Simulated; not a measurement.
# NbAs2: tests of the settings

An exercise on one series of results from a longer session: the logs are not shown, and one member is left open.

Program: an electronic-structure code. Level of theory: DFT PBE, scalar-relativistic, plane waves, PAW. These are calculated values, not measurements.

1 further run of the same task is left out (for a known fault of the program).

## The structure to begin with

It takes space group C2/m (No. 12, monoclinic). The conventional cell has a = 9.368 Å, b = 3.396 Å, c = 7.799 Å, α = 90.00°, β = 119.42°, γ = 90.00°. Nb (site symmetry m) is surrounded by 8 As at 2.66 to 2.74 Å and 1 Nb at 3.04 Å. Around As (site symmetry m) lie 5 Nb at 2.70 to 2.74 Å. As (site symmetry m) is surrounded by 1 As at 2.44 Å and 3 Nb at 2.66 to 2.67 Å.

As a file:

```cif
data_structure
_symmetry_space_group_name_H-M 'P 1'
_symmetry_Int_Tables_number 1
_cell_length_a 4.9823
_cell_length_b 4.9823
_cell_length_c 7.7990
_cell_angle_alpha 117.503
_cell_angle_beta 117.503
_cell_angle_gamma 39.852
_cell_volume 108.06
loop_
_atom_site_label
_atom_site_type_symbol
_atom_site_fract_x
_atom_site_fract_y
_atom_site_fract_z
_atom_site_occupancy
Nb1 Nb 0.15740 0.15740 0.19650 1
Nb2 Nb 0.84260 0.84260 0.80350 1
As1 As 0.40590 0.40590 0.10840 1
As2 As 0.59410 0.59410 0.89160 1
As3 As 0.86000 0.86000 0.47200 1
As4 As 0.14000 0.14000 0.52800 1
```

The structure comes from the Crystallography Open Database; it is used as listed.

Set-up of the first run:

input.yaml

```yaml
crystal:
  lattice:
    - [4.684, -1.698, 0.0]
    - [4.684, 1.698, 0.0]
    - [-3.83093, 0.0, 6.79326]
  atoms:
    - { symbol: Nb, position: [0.1574, 0.1574, 0.1965] }
    - { symbol: Nb, position: [0.8426, 0.8426, 0.8035] }
    - { symbol: As, position: [0.4059, 0.4059, 0.1084] }
    - { symbol: As, position: [0.5941, 0.5941, 0.8916] }
    - { symbol: As, position: [0.86, 0.86, 0.472] }
    - { symbol: As, position: [0.14, 0.14, 0.528] }
basis:
  ecutwfc: 420
kpoints:
  mp_grid: { grid: [6, 6, 4] }
hamiltonian:
  xc: pbe
scf:
  occupations: { method: gaussian, width: 0.1 }
output:
  forces: true
  stress: true
  eigenvalues: true
```

Command:

```sh
$ dft run input.yaml --threads 1 --pin off --max-ram 2560MiB --backend cpu --events-out ev --progress --plain --runs-dir out
```

Steps of the session up to this table: A first look at the start; The base run; Plane-wave cutoff: 150 eV; Plane-wave cutoff: 200 eV; Plane-wave cutoff: 250 eV; Plane-wave cutoff set to 300 eV; Plane-wave cutoff: 350 eV; Plane-wave cutoff set to 380 eV; Plane-wave cutoff set to 460 eV; Plane-wave cutoff: 520 eV; Plane-wave cutoff set to 600 eV; Plane-wave cutoff set to 700 eV; Plane-wave cutoff: 850 eV.

One of the session's tables, all rows but one given; the rest of the session is left out.

| cutoff (eV) | ΔE (meV/atom) | pressure (GPa) | largest change of a force component (eV/Å) |
| --- | --- | --- | --- |
| 150 | 19065 | -2.31 | 0.761 |
| 200 | 3886 | -0.53 | 0.342 |
| 250 | 582 | 3.42 | 0.118 |
| 300 | 53.0 | 2.95 | 0.037 |
| 350 | 4.14 | 2.71 | 0.001 |
| 380 | 1.54 | 2.70 | 0.001 |
| 420 | 0.79 | 2.69 | 0.001 |
| 460 | 0.43 | 2.69 | 0.001 |
| 520 | 0.19 | 2.69 | 0.000 |
| 600 | 0.07 | 2.69 | 0.000 |
| 700 | ? | ? | ? |
| 850 | 0.00 | 2.68 | 0.000 |

Q: Estimate the row for cutoff (eV) = 700 from the others.

Worked estimate for «ΔE (meV/atom)». A straight line through the neighbours (600, 0.07) and (850, 0.00) gives 0.07 + (0.00 − 0.07) × (700 − 600) / (850 − 600) = 0.04; a parabola fitted to 3 rows on both sides gives -0.01.

**Answer.** ΔE (meV/atom): 0.02; pressure (GPa): 2.68; largest change of a force component (eV/Å): 0.000. In «ΔE (meV/atom)» the line misses by +0.02 and the parabola by -0.03. Between these rows the values bend or scatter more than so simple an estimate can follow.

Limits of these values: Warnings in the runs' records: cutoff below recommended.

Timing: 13 of the runs behind this (PBE single point; inputs of 6 atoms) needed 5.5 s to 4.7 min of wall time each (median 84 s), on one thread of AMD EPYC 9R45 (Zen 5) or Intel Xeon at 2.7 GHz. The hosts were shared, and the program was a development build.
